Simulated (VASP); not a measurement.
# Settings for PbI₂: equation of state

PbI₂, P-3m1 (no. 164), 3 atoms in the cell. PBE; PAW potentials Pb_d_GW, I_GW (PBE set). VASP 6.6.1.

Wanted: equilibrium volume within 0.5 %; bulk modulus within 2.5 %.

What the run is for: choice of potentials; Accuracy asked: standard; Volumes (times the given one): 0.91, 0.94, 0.97, 1, 1.03, 1.06, 1.09.

## Potentials and cutoff

| Potentials and cutoff | Equilibrium volume (Å³/atom) | Bulk modulus (GPa) | Time (s) |
|---|---|---|---|
| Pb_d_GW I_GW, ENCUT 450 | 44.7 | 23.2 | 151 |
| Pb_d I, ENCUT 450 | 44.72 | 23.19 | 116 |
| Pb I, ENCUT 450 | 44.46 | 23.85 | 90 |

Chosen: Pb_d_GW I_GW, ENCUT 450; no other choice that stays within the tolerance saves 30 % of the time.

The chosen settings are those of the reference run.

## The input

INCAR:
```
ALGO = Normal
EDIFF = 1E-7
EFERMI = MIDGAP
ENCUT = 450
GGA = PE
GGA_COMPAT = False
ISIF = 2
ISMEAR = 0
LASPH = True
LCHARG = False
LREAL = False
LWAVE = False
NELM = 120
NSW = 0
PREC = Accurate
SIGMA = 0.03
```

KPOINTS:
```
k-points
0
Gamma
  6 6 4
```

POSCAR.step1:
```
PbI2
1.0
    4.4140323535      0.0000000000      0.0000000000
   -2.2070161768      3.8226641512      0.0000000000
    0.0000000000      0.0000000000      6.7610765599
Pb I
1 2
Direct
    0.0000000000      0.0000000000      0.0000000000
    0.6666666667      0.3333333333      0.7350000000
    0.3333333333      0.6666666667      0.2650000000
```

POSCAR.step2:
```
PbI2
1.0
    4.4620147252      0.0000000000      0.0000000000
   -2.2310073626      3.8642181040      0.0000000000
    0.0000000000      0.0000000000      6.8345722805
Pb I
1 2
Direct
    0.0000000000      0.0000000000      0.0000000000
    0.6666666667      0.3333333333      0.7350000000
    0.3333333333      0.6666666667      0.2650000000
```

POSCAR.step3:
```
PbI2
1.0
    4.5089867531      0.0000000000      0.0000000000
   -2.2544933765      3.9048970735      0.0000000000
    0.0000000000      0.0000000000      6.9065204339
Pb I
1 2
Direct
    0.0000000000      0.0000000000      0.0000000000
    0.6666666667      0.3333333333      0.7350000000
    0.3333333333      0.6666666667      0.2650000000
```

POSCAR.step4:
```
PbI2
1.0
    4.5550000000      0.0000000000      0.0000000000
   -2.2775000000      3.9447457142      0.0000000000
    0.0000000000      0.0000000000      6.9770000000
Pb I
1 2
Direct
    0.0000000000      0.0000000000      0.0000000000
    0.6666666667      0.3333333333      0.7350000000
    0.3333333333      0.6666666667      0.2650000000
```

POSCAR.step5:
```
PbI2
1.0
    4.6001019431      0.0000000000      0.0000000000
   -2.3000509715      3.9838051427      0.0000000000
    0.0000000000      0.0000000000      7.0460837008
Pb I
1 2
Direct
    0.0000000000      0.0000000000      0.0000000000
    0.6666666667      0.3333333333      0.7350000000
    0.3333333333      0.6666666667      0.2650000000
```

POSCAR.step6:
```
PbI2
1.0
    4.6443364061      0.0000000000      0.0000000000
   -2.3221682031      4.0221133114      0.0000000000
    0.0000000000      0.0000000000      7.1138386620
Pb I
1 2
Direct
    0.0000000000      0.0000000000      0.0000000000
    0.6666666667      0.3333333333      0.7350000000
    0.3333333333      0.6666666667      0.2650000000
```

POSCAR.step7:
```
PbI2
1.0
    4.6877439352      0.0000000000      0.0000000000
   -2.3438719676      4.0597053343      0.0000000000
    0.0000000000      0.0000000000      7.1803269893
Pb I
1 2
Direct
    0.0000000000      0.0000000000      0.0000000000
    0.6666666667      0.3333333333      0.7350000000
    0.3333333333      0.6666666667      0.2650000000
```

Commands (each step's output is kept before the next begins):
```
cat potpaw_PBE.64/Pb_d_GW/POTCAR potpaw_PBE.64/I_GW/POTCAR > POTCAR
cp POSCAR.step1 POSCAR
mpirun -np 1 vasp_std > vasp.out
cp POSCAR.step2 POSCAR
mpirun -np 1 vasp_std > vasp.out
cp POSCAR.step3 POSCAR
mpirun -np 1 vasp_std > vasp.out
cp POSCAR.step4 POSCAR
mpirun -np 1 vasp_std > vasp.out
cp POSCAR.step5 POSCAR
mpirun -np 1 vasp_std > vasp.out
cp POSCAR.step6 POSCAR
mpirun -np 1 vasp_std > vasp.out
cp POSCAR.step7 POSCAR
mpirun -np 1 vasp_std > vasp.out
```

Limits: Total energies under different potentials can't be compared; the cell and the gap can; every volume keeps the cell's shape and the atoms' fractional positions, so the modulus is that of a clamped cell, stiffer than the relaxed one, above all in layered crystals.

The chosen input took VASP 6.6.1 151 s on 1 core (Intel Xeon 6975P-C (Granite Rapids)), a shared host.
